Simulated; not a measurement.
Level of theory: DFT PBE, scalar-relativistic, plane waves, PAW. All cells share a 420 eV cutoff and Γ-centred k meshes spaced at most about 0.3 Å⁻¹ (about 0.25 or finer for metals, 2π included). No spin polarisation.

All energies are static (0 K, no zero-point motion).

Question: Order these relaxed structures of NbN by energy, lowest first, with the energy over the lowest of them.
A.

```cif
data_structure
_symmetry_space_group_name_H-M 'F-43m'
_symmetry_Int_Tables_number 216
_cell_length_a 4.7643
_cell_length_b 4.7643
_cell_length_c 4.7643
_cell_angle_alpha 90.000
_cell_angle_beta 90.000
_cell_angle_gamma 90.000
_cell_volume 108.14
loop_
_atom_site_label
_atom_site_type_symbol
_atom_site_symmetry_multiplicity
_atom_site_Wyckoff_symbol
_atom_site_fract_x
_atom_site_fract_y
_atom_site_fract_z
_atom_site_occupancy
Nb1 Nb 4 a 0.00000 0.00000 0.00000 1
N1 N 4 c 0.25000 0.25000 0.25000 1
```

B.

```cif
data_structure
_symmetry_space_group_name_H-M 'Fm-3m'
_symmetry_Int_Tables_number 225
_cell_length_a 4.4214
_cell_length_b 4.4214
_cell_length_c 4.4214
_cell_angle_alpha 90.000
_cell_angle_beta 90.000
_cell_angle_gamma 90.000
_cell_volume 86.43
loop_
_atom_site_label
_atom_site_type_symbol
_atom_site_symmetry_multiplicity
_atom_site_Wyckoff_symbol
_atom_site_fract_x
_atom_site_fract_y
_atom_site_fract_z
_atom_site_occupancy
Nb1 Nb 4 a 0.00000 0.00000 0.00000 1
N1 N 4 b 0.50000 0.00000 0.00000 1
```

C.

```cif
data_structure
_symmetry_space_group_name_H-M 'P6_3mc'
_symmetry_Int_Tables_number 186
_cell_length_a 3.1892
_cell_length_b 3.1892
_cell_length_c 6.0124
_cell_angle_alpha 90.000
_cell_angle_beta 90.000
_cell_angle_gamma 120.000
_cell_volume 52.96
loop_
_atom_site_label
_atom_site_type_symbol
_atom_site_symmetry_multiplicity
_atom_site_Wyckoff_symbol
_atom_site_fract_x
_atom_site_fract_y
_atom_site_fract_z
_atom_site_occupancy
Nb1 Nb 2 b 0.33333 0.66667 0.02251 1
N1 N 2 b 0.33333 0.66667 0.35249 1
```

D.

```cif
data_structure
_symmetry_space_group_name_H-M 'P4/nmm:1'
_symmetry_Int_Tables_number 129
_cell_length_a 3.0898
_cell_length_b 3.0898
_cell_length_c 4.5290
_cell_angle_alpha 90.000
_cell_angle_beta 90.000
_cell_angle_gamma 90.000
_cell_volume 43.24
loop_
_atom_site_label
_atom_site_type_symbol
_atom_site_symmetry_multiplicity
_atom_site_Wyckoff_symbol
_atom_site_fract_x
_atom_site_fract_y
_atom_site_fract_z
_atom_site_occupancy
Nb1 Nb 2 c 0.00000 0.50000 0.22012 1
N1 N 2 c 0.00000 0.50000 0.72154 1
```

Answer: D (0 meV/atom), B (38 meV/atom), C (243 meV/atom), A (283 meV/atom). Forms: D P4/nmm; B rock salt type, Fm-3m; C wurtzite type, P6_3mc; A zinc blende type, F-43m. Counting N atoms around Nb (those within 1.25 times the shortest such distance or 1.15 times the sum of covalent radii): D has Nb 6; B has Nb 6; C has Nb 4; A has Nb 4. Origin: A and D, invented; B, reached from a cell as deposited in COD, among other starts; C, invented, matching a COD cell. The lowest form computed isn't among them: it has the tungsten carbide type, space group P-6m2 (No. 187), 10.9 Å³/atom, is reached from a Materials Project cell and lies 139 meV/atom below the best shown.

Cells relaxed within their symmetry can be saddle points. Some types were kept out of the candidates beforehand, so the set may lack a known form.
